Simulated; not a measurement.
# CuO (Cccm): further runs

One crystal, CuO, is run at these levels: PBEsol; tasks: band structure.

Program: an electronic-structure code. These are calculated values, not measurements. Logs are shortened: lines on timing, memory, paths and dates and some standing lists are left out, and cuts for length are marked.

## Step 1: The crystal as given

Symmetry: Cccm, No. 66, orthorhombic system. The conventional cell has a = 3.982 Å, b = 4.307 Å, c = 5.156 Å, α = 90.00°, β = 90.00°, γ = 90.00°. Cu (site symmetry 2/m) is surrounded by 4 O at 1.95 Å. Around O (site symmetry 222) lie 4 Cu at 1.95 Å.

Measurements of this composition are mostly on another form, of space group No. 15.

## Step 2: Band structure, PBEsol, 10.19 Å³/atom

File input.yaml:

```yaml
crystal:
  lattice:
    - [1.91132928, -2.067408, 0.0]
    - [1.91132928, 2.067408, 0.0]
    - [0.0, 0.0, 5.155928]
  atoms:
    - { symbol: Cu, position: [0.5, 0.0, 0.0] }
    - { symbol: Cu, position: [0.0, 0.5, 0.5] }
    - { symbol: O, position: [0.5, 0.5, 0.25] }
    - { symbol: O, position: [0.5, 0.5, 0.75] }
hamiltonian:
  xc: pbesol
  pseudopotentials: { kind: paw }
kpoints:
  mp_grid: { grid: [8, 8, 5] }
  band_path:
    path:
      - [[0.0, 0.0, 0.0], [0.463677429, 0.463677429, 0.0], [0.0, 0.5, 0.0], [0.0, 0.5, 0.5], [0.463677429, 0.463677429, 0.5], [0.0, 0.0, 0.5], [0.0, 0.0, 0.0], [-0.5, 0.5, 0.0], [-0.463677429, 0.536322571, 0.0], [-0.463677429, 0.536322571, 0.5], [-0.5, 0.5, 0.5], [-0.5, 0.5, 0.0]]
      - [[0.0, 0.0, 0.5], [-0.5, 0.5, 0.5]]
    npoints: 14
scf:
  occupations: { method: fermi_dirac, width: 0.05 }
  n_extra_bands: 10
output:
  forces: true
  stress: true
  eigenvalues: true
  fatbands: true
```

Potentials or basis: built-in PAW.

Started as:

```console
> dft run input.yaml --threads 2 --pin off --max-ram 5632MiB --backend cpu --events-out ev --progress --plain --runs-dir out
```

Log:

```text
Warning: RAYON_NUM_THREADS=2 ignored (pool sized by the plan → 2); use --threads N
scf.n_extra_bands = 10 over 25 filled bands (N_el = 50.0): the run solves 35 bands
Engine: dft, x86_64-unknown-linux-gnu
Pseudopotentials: kind: paw
Pseudopotential: Cu, paw, valence charge 19, recommended cutoff 420 eV (normal), Cu.paw
Pseudopotential: O, paw, valence charge 6, recommended cutoff 420 eV (normal), O.paw
Functional definition: PBEsol
  exchange = pbesol_x
  correlation = pbesol_c
Crystal: 4 atoms, lattice volume = 40.747 Å³
Basis set: ecut = 420 eV, 801 PW (Γ), exchange–correlation on 40×40×72 points (8 copies of the dense FFT grid, shifted against one another)
Bands: 35, of which v1, the nominal top of the filled ones, is band 25 counted from 1 (24 counted from 0)
Symmetry: 8 space group operations
Space group: Cccm (ITA 66), of the structure as read, at distance tolerance 3.4e-5 Å
k-points: 63 of 320
Non-local potential: Cu, projectors of the file, l = 0: 3, l = 1: 2, l = 2: 3, l = 3: 1
Non-local potential: O, projectors of the file, l = 0: 2, l = 1: 2, l = 2: 1
PAW form: soft (Blöchl's): semilocal exchange-correlation on the pseudo side does not see the compensation charge
PAW frozen core: Cu, regenerated for the run's functional, and the local potential with it (the file was generated under x = pbe(κ = 0.804, μ = 0.2195149727645171), c = pbe(β = 0.06672455060314922))
PAW frozen core: O, regenerated for the run's functional, and the local potential with it (the file was generated under x = pbe(κ = 0.804, μ = 0.2195149727645171), c = pbe(β = 0.06672455060314922))
PAW one-centre angular grid: Cu, 590 points (default); XC on 64 Gauss nodes
PAW one-centre angular grid: O, 110 points (default); XC on 64 Gauss nodes
Initial density: superposition of atomic densities (neutral atoms: chi_scale 0, normalization atom), corrected by the library's trained network
Initial wavefunctions: pseudopotential atomic-orbital guess
Functional: x = pbesol(κ = 0.804, μ = 0.12345679012345678), c = pbesol(β = 0.046)
SCF iter   1: F=—  HF=-14296.542902 eV  |F-HF|=—  |Δ(HF+E_count)|=         —  Δρ=1.88e-2  dr2=9.62e-2  ethr=1.77e-3  ⟨swp⟩=5.4  Hψ=8317  notcnv=0  defer=24
preconditioner: auto → LDOS  [metal: Δε(μ)=0.012 eV  Ē_g=15.882 eV  σ=0.050 eV  W_gap=0.06  n_scr=16 (ndim 8)  ℏωp=33.9 eV  f_vac=0.022  D(μ)=2.14/eV (n_scr^D=18)  β→1.0]
SCF iter   2: F=—  HF=-14296.573202 eV  |F-HF|=—  |Δ(HF+E_count)|=   3.03e-2  Δρ=2.84e-2  dr2=1.72e-1  ethr=1.92e-4  ⟨swp⟩=2.2  Hψ=4740  notcnv=0  defer=188  recentre
SCF iter   3: F=—  HF=-14296.513674 eV  |F-HF|=—  |Δ(HF+E_count)|=   5.95e-2  Δρ=3.82e-3  dr2=4.87e-3  ethr=1.92e-4  ⟨swp⟩=2.3  Hψ=3917  notcnv=0  defer=188
SCF iter   4: F=—  HF=-14296.512563 eV  |F-HF|=—  |Δ(HF+E_count)|=   1.11e-3  Δρ=1.94e-3  dr2=1.02e-3  ethr=9.75e-6  ⟨swp⟩=2.3  Hψ=3431  notcnv=0  defer=188
SCF iter   5: F=—  HF=-14296.512389 eV  |F-HF|=—  |Δ(HF+E_count)|=   1.75e-4  Δρ=4.61e-4  dr2=5.41e-5  ethr=2.05e-6  ⟨swp⟩=2.0  Hψ=2478  notcnv=0  defer=188
SCF iter   6: F=—  HF=-14296.512312 eV  |F-HF|=—  |Δ(HF+E_count)|=   7.71e-5  Δρ=2.46e-5  dr2=1.50e-7  ethr=1.08e-7  ⟨swp⟩=2.0  Hψ=2564  notcnv=0  defer=188
SCF iter   7: F=-14296.512312 eV  HF=-14296.512312 eV  |F-HF|=5.64e-11  |Δ(HF+E_count)|=   1.25e-7  Δρ=2.32e-6  dr2=9.85e-10  ethr=2.00e-10  ⟨swp⟩=8.0  Hψ=9818  notcnv=0
SCF 1 converged in 7 iterations: F = -14296.512312 eV  dr2 = 9.85e-10
NSCF: frozen V_eff on 170 k-points
SCF converged after 7 iterations
Free energy (F): -14296.512312 eV
Harris-Foulkes:  -14296.512312 eV  (|F-HF|=5.64e-11)
Internal energy: -14296.493519 eV  (E = F + TS)
E sigma→0 (E₀):  -14296.502915 eV
Entropy (-TS):   -0.018793 eV (-4.698 meV/atom)
Fermi energy:    12.261167 eV
--- Per-component energies (eV) ---
  E_band       = -869.715610
  E_kinetic    = 944.225132
  E_local      = -9819.215954  (includes V_loc(G=0)·N_el)
  E_nonlocal   = 879.523132
  E_hartree    = 4250.161140
  E_xc         = -321.881074
  E_vxc        = -415.363191  (∫ρ·V_xc dr)
  E_paw        = -3551.717700  (= ΣΔE_a)
  E_vpaw       = -959.214183  (= ΣTr[D̂ρ^β])
  E_aug_tail   = 0.005169  (compensation charges beyond the density's cutoff)
  E_ewald      = -6678.076344
  E_core_change = 0.482980  (= ΣΔE_core)
  E_smearing   = -0.018793  (= −TS)
  E_closure    = 0.000000  (closes the sum)
  Σ components = -14296.512312   (vs F -14296.512312, Δ=0.00e0)
--- Forces (eV/Å), atoms counted from 1 ---
  atom   1  Cu     0.00000000     0.00000000     0.00000000
  atom   2  Cu    -0.00000000    -0.00000000     0.00000000
  atom   3  O      0.00000000     0.00000000    -0.00000000
  atom   4  O      0.00000000     0.00000000     0.00000000
  max |Σ_I F_I| component: 1.26e-29 eV/Å
--- Stress (GPa, compression-positive) ---
        7.396048       0.000000       0.000000
        0.000000       7.154296       0.000000
        0.000000       0.000000       4.050147
  P = ⅓ Tr σ = 6.2002 GPa (62.002 kbar)
--- Band table (eV; the first three rows and the last of 63) ---
  k-point 0: bands = ["-100.3787", "-100.3782", "-58.0282", "-58.0279", "-57.9880", "-57.9800", "-57.6901", "-57.6897", "-8.1562", "-6.7419", "3.2852", "6.3208", "6.4810", "8.0974", "8.5416", "8.6197", "8.6533", "8.8511", "9.1312", "9.6273", "9.6844", "9.7148", "9.7767", "10.0647", "12.8529", "13.0548", "13.8259", "18.4261", "19.7126", "26.2671", "27.3543", "27.4565", "27.5650", "27.7786", "28.5154"]
  k-point 1: bands = ["-100.3787", "-100.3783", "-58.0282", "-58.0279", "-57.9872", "-57.9808", "-57.6901", "-57.6897", "-8.0440", "-6.9076", "3.6917", "6.3559", "6.4895", "7.7682", "8.2522", "8.3918", "8.4027", "8.5365", "9.4677", "9.7226", "9.7671", "9.9771", "9.9782", "10.0559", "12.6827", "12.8657", "14.3352", "17.5846", "20.8643", "26.3633", "26.6454", "27.6255", "27.6408", "27.7224", "28.5130"]
  k-point 2: bands = ["-100.3785", "-100.3784", "-58.0281", "-58.0280", "-57.9852", "-57.9828", "-57.6900", "-57.6898", "-7.7323", "-7.3029", "4.7831", "6.2722", "6.4344", "6.4883", "8.1333", "8.1358", "8.3640", "8.4899", "9.6206", "9.7313", "9.7420", "9.8064", "10.5170", "10.5740", "12.3664", "12.4604", "15.3784", "16.4820", "22.7705", "24.8490", "26.6640", "27.1732", "28.0230", "28.1702", "28.5596"]
  k-point 62: bands = ["-100.3763", "-100.3762", "-58.0478", "-58.0467", "-57.9805", "-57.9800", "-57.7054", "-57.7048", "-6.5686", "-6.4544", "5.3756", "5.7374", "6.0407", "6.1304", "6.2087", "6.3924", "8.9206", "9.2023", "9.7985", "9.8048", "10.0081", "10.0372", "10.8528", "10.8705", "11.4105", "12.2817", "15.4943", "16.8297", "22.5037", "23.2286", "24.1266", "24.8540", "26.8551", "26.8575", "28.6848"]
```

It took 19 s on 2 threads of Intel Xeon at 2.50GHz (Skylake/Cascade Lake), shared host; peak memory 0.39 GiB.

What came out:

```
Free energy            : -14296.5123 eV
Pressure               : 6.2 GPa
Band gap on the k mesh : none (metal or under the smearing width)
```

Caveat: the pressure holds a Pulay correction of +0.7 GPa for the finite cutoff; the run has no spin polarisation; semilocal functionals often make such compounds metallic where correlation or magnetic order opens a gap, which also shifts bond lengths; the PAW data sets come from PBE, with cores solved anew for the run's functional, which leaves a small shift of forces and pressure.

## Step 3: Band structure, PBEsol, 10.62 Å³/atom

input.yaml, as its differences from that of step 2:

```diff
@@ -2,4 +2,4 @@
   lattice:
-    - [1.91132928, -2.067408, 0.0]
-    - [1.91132928, 2.067408, 0.0]
+    - [1.95114864, -2.110479, 0.0]
+    - [1.95114864, 2.110479, 0.0]
     - [0.0, 0.0, 5.155928]
@@ -27,2 +27,2 @@
   eigenvalues: true
-  fatbands: true
+  fatbands: false
```

Potentials or basis: built-in PAW.

Started as:

```console
> dft run input.yaml --threads 2 --pin off --max-ram 5632MiB --backend cpu --events-out ev --progress --plain --runs-dir out
```

Run time: 20 s. Hardware: 2 threads of Intel Xeon at 2.50GHz (Skylake/Cascade Lake), shared host; peak memory 0.39 GiB.

The run converged. Its results:

| Quantity | Value |
| --- | --- |
| Free energy | -14296.5528 eV |
| Pressure | -0.5 GPa |
| Band gap on the k mesh | none (metal or under the smearing width) |

Caveat: the pressure holds a Pulay correction of +0.7 GPa for the finite cutoff; the run has no spin polarisation; semilocal functionals often make such compounds metallic where correlation or magnetic order opens a gap, which also shifts bond lengths; the PAW data sets come from PBE, with cores solved anew for the run's functional, which leaves a small shift of forces and pressure.
